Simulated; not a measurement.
# YRh: under pressure

One table from this session's results is given with a row withheld; the runs are named, their logs left out.

Computed with an electronic-structure code (DFT PBE, scalar-relativistic, plane waves, PAW, unless a step's input says otherwise).

1 further run of the same task is left out (set aside as unsound or not needed).

## The starting structure

Symmetry: Pm-3m, No. 221, cubic system. Conventional cell: a = 3.434 Å, b = 3.434 Å, c = 3.434 Å, α = 90.00°, β = 90.00°, γ = 90.00°. Around Y (site symmetry m-3m) lie 8 Rh at 2.97 Å. Rh (site symmetry m-3m) has 8 Y at 2.97 Å as nearest neighbours.

As a file:

```
CELL_PARAMETERS angstrom
3.43394 0.00000 0.00000
0.00000 3.43394 0.00000
0.00000 0.00000 3.43394
ATOMIC_POSITIONS crystal
Y 0.50000 0.50000 0.50000
Rh 0.00000 0.00000 0.00000
```

This cell was relaxed beforehand with the same method: volume 20.25 Å³/atom, gap on the mesh none (metal).

Set-up of the first run:

input.yaml

```yaml
crystal:
  lattice:
    - [3.4451291944, 0.0, 0.0]
    - [0.0, 3.4451291944, 0.0]
    - [0.0, 0.0, 3.4451291944]
  atoms:
    - { symbol: "Y", position: [0.5, 0.5, 0.5] }
    - { symbol: Rh, position: [0.0, 0.0, 0.0] }
basis:
  ecutwfc: 420
kpoints:
  mp_grid: { grid: [12, 12, 12] }
hamiltonian:
  xc: pbe
scf:
  occupations: { method: gaussian, width: 0.1 }
output:
  forces: true
  stress: true
  eigenvalues: true
relax:
  adjacent_minimum: "off"
  f_tol: 0.008
  max_steps: 50
  cell: { stress_tol: 0.08, p_target: -1.0 }
```

Among the steps run: -1 GPa; 1 GPa; Relaxing at 4 GPa; Target pressure 12 GPa; Relaxing at 25 GPa; Target pressure 50 GPa; Relaxing at 90 GPa.

One table of the session follows, with a row left open; its other results are not shown here.

Lengths are those of the vectors of the cell that was run:

| P (GPa) | V (Å³/atom) | a (Å) | b (Å) | c (Å) | ΔH (eV/atom) |
| --- | --- | --- | --- | --- | --- |
| -1 | 20.44 | 3.445 | 3.445 | 3.445 | -0.127 |
| 0 | 20.25 | 3.434 | 3.434 | 3.434 | 0.000 |
| 1 | 20.06 | 3.424 | 3.424 | 3.424 | 0.126 |
| 4 | 19.56 | 3.395 | 3.395 | 3.395 | 0.497 |
| 12 | 18.49 | 3.332 | 3.332 | 3.332 | 1.446 |
| 25 | ? | ? | ? | ? | ? |
| 50 | 15.56 | 3.145 | 3.145 | 3.145 | 5.437 |
| 90 | 13.91 | 3.030 | 3.030 | 3.030 | 9.099 |

**Question.** Estimate the row for P (GPa) = 25.

Worked estimate for «V (Å³/atom)». A straight line through the neighbours (12, 18.49) and (50, 15.56) gives 18.49 + (15.56 − 18.49) × (25 − 12) / (50 − 12) = 17.49; a parabola fitted to 4 rows on both sides gives 17.38.

The run gave: V (Å³/atom): 17.22; a (Å): 3.253; b (Å): 3.253; c (Å): 3.253; ΔH (eV/atom): 2.890. In «V (Å³/atom)» the line misses by +0.27 and the parabola by +0.16.

ΔH is E + PV over the energy at zero pressure; a, b and c are the vectors of the computed cell. 

Timing: 8 timed runs behind this (inputs of 2 atoms) took 4.7 to 22 s of wall time each (median 13 s), on 1 to 4 threads of Arm Neoverse V1 (where recorded). For example: PBE cell relaxation, 4.7 s on 4 threads. Some hosts were shared with other jobs. The program was a development build.
